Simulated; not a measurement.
# Ag3Sb

Level of theory: DFT, PBE, scalar-relativistic, no spin polarisation; plane waves to 420 eV with PAW datasets, Γ-centred 12×8×6 mesh, 0.05 eV Gaussian smearing. The datasets are the program's generated set soft_2.

```
CELL_PARAMETERS angstrom
3.21571 0.00000 0.00000
0.00000 4.79780 0.00000
0.00000 0.00000 5.24021
ATOMIC_POSITIONS crystal
Ag 0.50000 0.00000 0.49915
Ag 0.00000 0.50000 0.34904
Ag 0.50000 0.50000 0.82563
Sb 0.00000 0.00000 0.00618
```

The chain of runs began from a cell as deposited in COD, expanded in volume. The relaxation kept the space group but changed the cell's proportions, one axis by 5 % at equal volume, so the results may not describe the measured structure. The database's entry of this formula in the relaxed cell's space group, Pmm2, has axes of 3.008 × 4.828 × 5.214 Å and 18.93 Å³/atom (1976), the relaxed one 3.216 × 4.798 × 5.240 Å and 20.21.

The cell above was scaled in volume, and shape and atoms were relaxed at each volume within its symmetry. Energies are counted from the cell above.

The cell is relaxed to zero pressure at this level.

| V (Å³/atom) | ΔE (meV/atom) | P (GPa) |
| --- | --- | --- |
| 19.40 | 8.2 | 3.4 |
| 19.81 | 2.0 | 1.6 |
| 20.21 | 0.0 | 0.0 |
| 20.62 | 1.8 | -1.4 |
| 21.02 | 7.0 | -2.7 |

Q: What do the points give for the equilibrium volume, the bulk modulus and its pressure derivative (third-order Birch–Murnaghan)?

A: V0 = 20.21 Å³/atom, B0 = 75 GPa, B0′ = 4.7.

B0·V0 = 74.8 GPa × 20.21 Å³ = 9.44 eV/atom sets the scale: near the minimum ΔE ≈ ½ B0 V0 x², with x = V/V0 − 1, and a pressure of 0.7 GPa squeezes the volume by about 1 %. At the ends of the curve: x = −4.0 % predicts 7.6 meV/atom and the run gives 8.2; x = +4.0 % predicts 7.5 meV/atom and the run gives 7.0. The lopsidedness is anharmonic: atoms resist being pushed together more than being pulled apart.

Scalar-relativistic only: spin–orbit splittings of the heavy atoms' levels are missing. The run is a metal.

Wall time of the runs with 4 atoms in the input, where recorded: PBE fixed-volume relaxation (4 runs), 71 to 87 s each; PBE single point, 2.8 min. They ran on 2 threads of Arm Neoverse V1. Launch command: `dft run input.yaml --threads 2 --pin off --max-ram 2662MiB --backend cpu --events-out ev --progress --plain --runs-dir out`. This isn't a like-for-like benchmark. The hosts were shared, so the times are rough. The program was a development build.
